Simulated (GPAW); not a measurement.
Runs of GPAW 26.7.0 on BiTeBr. Symmetry: P3m1, No. 156, trigonal system. Conventional cell: a = 4.310 Å, b = 4.310 Å, c = 6.808 Å, α = 90.00°, β = 90.00°, γ = 120.00°. Bi (site symmetry 3m) is surrounded by 3 Te at 3.03 Å and 3 Br at 3.11 Å. Te (site symmetry 3m) is surrounded by 3 Bi at 3.03 Å. Br (site symmetry 3m) is surrounded by 3 Bi at 3.11 Å. The cell is a database's computed one.

| task | level | potentials or basis | cell | k mesh | optimizer | fmax | max steps | target pressure | convergence | gap on the mesh (eV) | pressure (GPa) | largest force (eV/Å) |
| --- | --- | --- | --- | --- | --- | --- | --- | --- | --- | --- | --- | --- |
| relaxation of cell and atoms | PBEsol | PAW data sets generated in the run's folder for this functional, pw | relaxed to 10 GPa | 5 × 5 × 3 | BFGS | 0.02 eV/Å | 60 | 10 GPa | density=1e-05 forces=0.0001 | 1.46 | 10.0 | 0.01 |
| relaxation of cell and atoms | PBEsol | PAW data sets generated in the run's folder for this functional, pw | relaxed to 30 GPa | 5 × 5 × 3 | BFGS | 0.02 eV/Å | 60 | 30 GPa | density=1e-05 forces=0.0001 | none | 30.0 | - |
| relaxation of cell and atoms | PBEsol | PAW data sets generated in the run's folder for this functional, pw | relaxed to 5 GPa | 5 × 5 × 3 | BFGS | 0.02 eV/Å | 60 | 5 GPa | density=1e-05 forces=0.0001 | (a) | 4.9 | 0.02 |
| relaxation of cell and atoms | PBEsol | PAW data sets generated in the run's folder for this functional, pw | relaxed to 2 GPa | 5 × 5 × 3 | BFGS | 0.02 eV/Å | 60 | 2 GPa | density=1e-05 forces=0.0001 | 1.44 | 2.0 | 0.02 |
| relaxation of cell and atoms | PBEsol | PAW data sets generated in the run's folder for this functional, pw | relaxed | 5 × 5 × 3 | BFGS | 0.02 eV/Å | 60 | - | density=1e-05 forces=0.0001 | (b) | 0.0 | - |
| relaxation of cell and atoms | PBEsol | PAW data sets generated in the run's folder for this functional, pw | relaxed to 20 GPa | 5 × 5 × 3 | BFGS | 0.02 eV/Å | 60 | 20 GPa | density=1e-05 forces=0.0001 | 0.77 | 20.1 | 0.01 |

Alike in all rows: no spin polarisation; cutoff (eV) 600; smearing fermi-dirac 0.05 eV.

Task: Estimate the missing entries.

Result: (a) 1.52; (b) 1.43.

Caveats: the real-space grid changes only in steps as the cell moves; this functional lacks dispersion, which binds the layers, so the pressure and a relaxed spacing across them are unreliable; spin-orbit coupling is left out, which as a rule narrows the gap of such compounds by several tenths of an eV (some runs); an odd mesh through Γ misses points on the zone boundary, where band edges often lie (some runs); spin-orbit coupling is left out, which moves the levels of the heavy elements (some runs).

A k mesh can miss the band edges, and the runs leave out spin-orbit coupling on Bi, Br, Te.

A gap of «none» marks a metal or a gap under the smearing width.

Timing: 6 timed runs behind this (PBEsol cell relaxation; inputs of 3 atoms) took 2.4 to 3.4 min of wall time each (median 2.5 min), on one thread of Intel Xeon 6975P-C (Granite Rapids). The hosts were shared with other jobs, which can slow a run.
